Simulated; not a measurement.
The cell comes from COD entry 2311073, which wasn't checked; take it as a given geometry. The listed cell was then made from it by scaling, straining or moving an atom.

TaF3: DFT, LDA, all-electron PAW with datasets made for the crystal, scalar-relativistic. What sets it apart from a plain run of this crystal: zz strain of -1 %.

Command: `dft run input.yaml --threads 1 --pin off --max-ram 4096MiB --backend cpu --events-out ev --progress --plain --runs-dir out` The run took 21 s on 1 thread of Arm Neoverse V2, with other jobs on the host, peak memory 0.75 GiB.

```yaml
crystal:
  lattice:
    - [3.9012, 0.0, 0.0]
    - [0.0, 3.9012, 0.0]
    - [0.0, 0.0, 3.862188]
  atoms:
    - { symbol: Ta, position: [0.0, 0.0, 0.0] }
    - { symbol: F, position: [0.5, 0.0, 0.0] }
    - { symbol: F, position: [0.0, 0.5, 0.0] }
    - { symbol: F, position: [0.0, 0.0, 0.5] }
kpoints:
  mp_grid: { grid: [7, 7, 7] }
scf:
  occupations: { method: fermi_dirac, width: 0.03 }
hamiltonian:
  xc: lda
  pseudopotentials: { kind: all_electron, datasets: crystal }
output:
  forces: true
  stress: true
  eigenvalues: true
  efg: { contact_densities: true }
```

Output:

```
hamiltonian.pseudopotentials.datasets: crystal makes datasets for this crystal and solves the spheres of its atoms anew in each pass: cutoff 540.0 eV, the density's 2160.0 eV; for an error of 0.50 meV an atom under PBE, 2.0 meV for the cell; an energy difference from a run of another recipe may be off by several times the error for the cell, under r2SCAN by more, where some 0.1 meV an atom stays at smaller errors; F in spheres of 0.826 Å, 7 of its electrons in bands; Ta in spheres of 1.101 Å, 27 of its electrons in bands
band count auto-derived: 30 (N_el = 48.0; filled up to band 24; 29 by the electrons, moments and atoms)
Ta: output.efg is read without spin–orbit coupling, which moves field gradients at and beside such atoms by some per cent and up to a factor of two; PAW files take it under magnetization.noncollinear and magnetization.spin_orbit
Engine: dft
Pseudopotentials: kind: all_electron
Pseudopotential: Ta, paw, valence charge 27, recommended cutoff 540 eV (normal), Koelling and Harmon's equation, gaussian nucleus
Pseudopotential: F, paw, valence charge 7, recommended cutoff 540 eV (normal), Koelling and Harmon's equation, gaussian nucleus
Functional definition: SPW92
  exchange = slater_x
  correlation = pw_c
Crystal: 4 atoms, lattice volume = 58.780 Å³
Basis set: ecut = 540 eV, 1719 PW (Γ)
Bands: 30, of which v1, the nominal top of the filled ones, is band 24 counted from 1 (23 counted from 0)
Symmetry: 16 space group operations
Space group: P4/mmm (ITA 123), of the structure as read, at distance tolerance 3.9e-5 Å
k-points: 40 of 343
Non-local potential: Ta, projectors of the file, l = 0: 2, l = 1: 2, l = 2: 1, l = 3: 2
Non-local potential: F, projectors of the file, l = 0: 1, l = 1: 2
PAW form: soft (Blöchl's): semilocal exchange-correlation on the pseudo side does not see the compensation charge
PAW one-centre angular grid: Ta, 590 points (default); XC on its mesh's 1749 points in the sphere
PAW one-centre angular grid: F, 110 points (default); XC on its mesh's 1865 points in the sphere
Initial density: superposition of atomic densities (neutral atoms: chi_scale 0, normalization atom)
Initial wavefunctions: pseudopotential atomic-orbital guess
Functional: x = slater, c = lda
iter 1 solved again at ethr=1.16e-2 eV; its pass at ethr=1.00e-1 eV (dr2=5.59e0 eV) is discarded
SCF iter   1: F=—  HF=-432434.869379 eV  |F-HF|=—  |Δ(HF+E_count)|=         —  Δρ=1.08e-1  dr2=5.54e0  ethr=1.16e-2  ⟨swp⟩=2.2  Hψ=5908  notcnv=0
preconditioner: auto → LDOS  [metal: Δε(μ)=0.022 eV  Ē_g=22.678 eV  σ=0.030 eV  W_gap=0.18  n_scr=18 (ndim 8)  ℏωp=32.8 eV  f_vac=0.250  D(μ)=4.14/eV (n_scr^D=32)  β→1.0]
SCF iter   2: F=—  HF=-432433.433435 eV  |F-HF|=—  |Δ(HF+E_count)|=    1.44e0  Δρ=4.76e-2  dr2=8.46e-1  ethr=1.15e-2  ⟨swp⟩=3.8  Hψ=3060  notcnv=0  defer=8
SCF iter   3: F=—  HF=-432433.242715 eV  |F-HF|=—  |Δ(HF+E_count)|=   1.91e-1  Δρ=2.08e-2  dr2=2.41e-1  ethr=1.76e-3  ⟨swp⟩=3.9  Hψ=3278  notcnv=0  defer=5
SCF iter   4: F=—  HF=-432433.208176 eV  |F-HF|=—  |Δ(HF+E_count)|=   3.45e-2  Δρ=1.39e-2  dr2=1.35e-1  ethr=5.01e-4  ⟨swp⟩=3.2  Hψ=3219  notcnv=0  defer=5
SCF iter   5: F=—  HF=-432433.168771 eV  |F-HF|=—  |Δ(HF+E_count)|=   3.94e-2  Δρ=4.76e-3  dr2=1.97e-2  ethr=2.82e-4  ⟨swp⟩=3.6  Hψ=2739  notcnv=0  defer=8
SCF iter   6: F=—  HF=-432433.165439 eV  |F-HF|=—  |Δ(HF+E_count)|=   3.33e-3  Δρ=1.57e-3  dr2=2.47e-3  ethr=4.10e-5  ⟨swp⟩=3.7  Hψ=2696  notcnv=0  defer=8
iter 7 solved again at ethr=4.99e-7 eV; its pass at ethr=5.15e-6 eV (dr2=2.39e-4 eV) is discarded
SCF iter   7: F=—  HF=-432433.164847 eV  |F-HF|=—  |Δ(HF+E_count)|=   5.92e-4  Δρ=4.82e-4  dr2=2.39e-4  ethr=4.99e-7  ⟨swp⟩=2.1  Hψ=5090  notcnv=0  defer=4
SCF iter   8: F=—  HF=-432433.164835 eV  |F-HF|=—  |Δ(HF+E_count)|=   1.13e-5  Δρ=1.93e-4  dr2=1.07e-5  ethr=4.98e-7  ⟨swp⟩=3.1  Hψ=2315  notcnv=0  defer=4
SCF iter   9: F=—  HF=-432433.164830 eV  |F-HF|=—  |Δ(HF+E_count)|=   5.12e-6  Δρ=3.70e-5  dr2=4.87e-7  ethr=2.23e-8  ⟨swp⟩=3.1  Hψ=2647  notcnv=0  defer=3
SCF iter  10: F=—  HF=-432433.164830 eV  |F-HF|=—  |Δ(HF+E_count)|=   7.57e-8  Δρ=1.30e-5  dr2=1.18e-7  ethr=1.02e-9  ⟨swp⟩=3.2  Hψ=2786  notcnv=0  defer=1
SCF iter  11: F=-432433.164830 eV  HF=-432433.164830 eV  |F-HF|=5.82e-10  |Δ(HF+E_count)|=   8.29e-8  Δρ=2.85e-6  dr2=4.29e-9  ethr=2.46e-10  ⟨swp⟩=3.2  Hψ=2352  notcnv=0  defer=1
SCF 1 converged in 11 iterations: F = -432433.164822 eV  dr2 = 4.29e-9
  Residual-converged pass: ⟨swp⟩=3.2  Hψ=2390  notcnv=0  max |occ|·‖R‖ = 6.6e-6 eV (tolerance 6.7e-6 eV)  dr2=4.16e-9  dr2_onsite=3.21e-9  max |Δocc| = 1.1e-9
  greatest PAW one-centre occupation: 0.995 electrons in one spin orbital (limit 2), on the Ta atom at site 0 (counted from 0), in its partial waves of l = 3
SCF converged after 11 iterations
Free energy (F): -432433.164822 eV
Harris-Foulkes:  -432433.164822 eV  (|F-HF|=5.82e-10)
Internal energy: -432433.149817 eV  (E = F + TS)
E sigma→0 (E₀):  -432433.157320 eV
Entropy (-TS):   -0.015005 eV (-3.751 meV/atom)
Past the cutoff: the bands carry plane waves up to 1.75 times it, of which those up to 1.5 times it add -0.000359 eV an atom, each by itself; the spheres take 0.000292 eV an atom off the energy for waves past 1.75 times it
By the cutoff:   a pressure is off by up to 0.008 GPa (1.2 times the spheres' own share and the shells' term, over an atom's volume, and 0.004 GPa: a bound that held against runs at twice the plane waves)
Past the cutoffs: a stress includes 0.0020 GPa for waves and charges beyond them, in addition to the slope of what the spheres take
In the spheres:  the bands' charges fall short by 9.5e-8 e at most (sound up to 1e-3)
Fermi energy:    11.703209 eV
--- Per-component energies (eV) ---
  The terms above E_closure are by the made datasets' own strengths, without shells solved beside the bands.
--- Forces (eV/Å), atoms counted from 1 ---
  atom   1  Ta     0.00000000     0.00000000     0.00000000
  atom   2  F      0.00000000    -0.00000000    -0.00000000
  atom   3  F      0.00000000     0.00000000     0.00000000
  atom   4  F      0.00000000     0.00000000     0.00000000
  max |Σ_I F_I| component: 8.05e-29 eV/Å
--- Stress (GPa, compression-positive) ---
       16.083791       0.000000       0.000000
        0.000000      16.083791       0.000000
        0.000000       0.000000      20.327684
  P = ⅓ Tr σ = 17.4984 GPa (174.984 kbar)
--- PAW observables at the nuclei: V_zz in 10²¹ V/m², potentials from the cell's mean, atoms counted from 1 ---
  atom   1  Ta V_zz =    -3.592367   η = 0.0000   by run symmetry: allowed
            electrostatic potential = -14480.137319 V   contact ρ = 8119425.906602 e/Å³
  atom   2  F  V_zz =    +7.044766   η = 0.0060   by run symmetry: allowed
            electrostatic potential = -734.960560 V   contact ρ = 3085.286373 e/Å³
  atom   3  F  V_zz =    +7.044766   η = 0.0060   by run symmetry: allowed
            electrostatic potential = -734.960560 V   contact ρ = 3085.286373 e/Å³
  atom   4  F  V_zz =    +6.410149   η = 0.0000   by run symmetry: allowed
            electrostatic potential = -734.816923 V   contact ρ = 3085.300165 e/Å³
--- Band table (eV; the first three rows and the last of 40) ---
  k-point 0: bands = ["-58.4283", "-25.3331", "-25.2758", "-25.2758", "-16.9935", "-16.6627", "-16.5512", "-10.1899", "-10.1811", "-10.1811", "-10.1024", "-10.1012", "-10.1012", "-10.0393", "1.5834", "1.5834", "1.6117", "2.4829", "2.4829", "2.5964", "2.6014", "2.6359", "2.6359", "10.4171", "10.4171", "10.4311", "11.0424", "14.2887"]
  k-point 1: bands = ["-58.4279", "-25.4157", "-25.2745", "-25.2745", "-16.8609", "-16.5538", "-16.5497", "-10.1804", "-10.1804", "-10.1737", "-10.1025", "-10.1002", "-10.1002", "-10.0394", "1.1728", "1.5815", "1.5815", "2.3053", "2.3491", "2.3491", "2.5663", "2.6352", "2.6352", "10.4492", "10.7409", "10.7409", "11.3496", "14.3157"]
  k-point 2: bands = ["-58.4271", "-25.5911", "-25.2715", "-25.2715", "-16.7786", "-16.5462", "-16.0821", "-10.1787", "-10.1787", "-10.1285", "-10.1028", "-10.0979", "-10.0979", "-10.0396", "-0.0422", "1.5704", "1.5704", "2.0215", "2.0769", "2.0769", "2.4995", "2.6383", "2.6383", "10.4905", "11.4684", "11.4684", "12.1444", "14.3736"]
  k-point 39: bands = ["-58.4235", "-25.7097", "-25.6031", "-25.6028", "-15.6278", "-15.5320", "-15.5209", "-10.0933", "-10.0922", "-10.0921", "-10.0719", "-10.0713", "-10.0711", "-10.0404", "-1.0019", "-0.7679", "-0.7393", "0.3550", "0.3684", "0.5062", "3.1311", "3.1432", "3.2136", "13.3373", "13.3989", "13.4209", "15.2355", "17.9306"]
```
